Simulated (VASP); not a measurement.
**MoSe2: single point with PBE+D3(BJ)**

The system is MoSe2, a slab with vacuum.

```
Se Mo
1.0
     3.28246    0.00000    0.00000
    -1.64123    2.84269    0.00000
     0.00000    0.00000   32.69597
Se Mo
2 1
Direct
  0.33333 0.66667 0.44877
  0.33333 0.66667 0.55123
  0.66667 0.33333 0.50000
```

```json
{"Program": "VASP 6.6.1", "Task": "single point", "Functional": "PBE", "Dispersion": "D3(BJ)", "Potentials or basis": "VASP PAW PBE potentials, release 64 (Se, Mo_sv)", "Cutoff": "520 eV", "k mesh": "9 × 9 × 1", "Occupations": "gaussian, width 0.02 eV", "Spin": "no spin polarisation", "Dipole correction": "yes", "Further INCAR settings": "ALGO = Normal; EDIFF = 1e-06; NBANDS = 20"}
```

```yaml
Largest_force: 0.036 eV/Å
Band_gap_on_the_k_mesh: 1.55 eV, direct
Dispersion_energy_per_atom: -0.347 eV
```

Forces in eV/Å, atoms in the order of the input:
```
Se   0.000  0.000 -0.036
Se   0.000  0.000  0.036
Mo   0.000  0.000  0.000
```

Levels at points of the mesh, in eV from the valence-band top:
| k point | band 9 | band 10 | band 11 | band 12 | band 13 | band 14 | band 15 | band 16 | band 17 | band 18 |
| --- | --- | --- | --- | --- | --- | --- | --- | --- | --- | --- |
| (0.00, 0.00, 0.00) | -2.10 | -1.94 | -1.10 | -1.10 | -0.36 | 2.93 | 2.93 | 3.16 | 3.16 | 4.65 |

Wall time 52 s on 1 thread of Intel(R) Xeon(R) 6975P-C (Granite Rapids) (shared host), peak memory 0.38 GiB.

PBE gaps usually lie below the measured ones, often by a third to a half.
